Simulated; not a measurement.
# Pressure against volume: NbRh

Space group P4/mmm (No. 123). a = 2.842 Å, b = 2.842 Å, c = 3.809 Å, α = 90.00°, β = 90.00°, γ = 90.00°
```csv
atom,site,symmetry,x,y,z
Nb,1a,4/mmm,0.0000,0.0000,0.0000
Rh,1d,4/mmm,0.5000,0.5000,0.5000
```

The runs use the primitive cell with vectors (2.842, 0.000, 0.000), (0.000, 2.842, 0.000), (0.000, 0.000, 3.809) Å, to which the k mesh refers.

The cell comes from COD entry 2310202, which wasn't checked; take it as a given geometry.

Levels of theory: DFT, PBE, all-electron LAPW, scalar-relativistic; DFT, PBE, PAW with the program's default frozen-core files, scalar-relativistic.

For LAPW: a Γ-centred 14×14×11 k mesh, Fermi–Dirac smearing of 0.05 eV, basis error target 1 meV/atom, no spin polarisation. PAW takes a cutoff of 420 eV at this cell. The runs share mesh, smearing and spin set-up. Plane-wave (PAW) pressures include the program's estimate of the Pulay term.

The cell above is scaled evenly, with fractional coordinates and shape held.

| V/V(cell) | V (Å³/atom) | P, LAPW (GPa) | P, PAW (GPa) |
| --- | --- | --- | --- |
| 0.9405 | 14.467 | 25.36 | 25.35 |
| 0.9800 | 15.075 | 12.96 | 12.95 |
| 1.0000 | 15.383 | 7.60 | 7.59 |
| 1.0200 | 15.690 | 2.77 | 2.77 |
| 1.0600 | 16.306 | -5.48 | -5.48 |

Problem. What do Birch–Murnaghan fits to the pressures give?

Solution. LAPW: V0 = 15.88 Å³/atom, B0 = 221 GPa, B0′ = 4.4; PAW: V0 = 15.88 Å³/atom, B0 = 221 GPa, B0′ = 4.4.

PAW's V0 lies 0.00 % from the all-electron value and its B0 0.0 %. With shape and internal coordinates held, B0 is an upper bound to the relaxed modulus.

Time and hardware: 10 timed runs behind this (inputs of 2 atoms) took 7.1 to 81 s of wall time each (median 43 s), on one thread of Arm Neoverse V1. Launch command: `dft run input.yaml --threads 1 --pin off --max-ram 2048MiB --backend cpu --events-out ev --progress --plain --runs-dir out`. The hosts were shared, so the times are rough. The program was a development build.
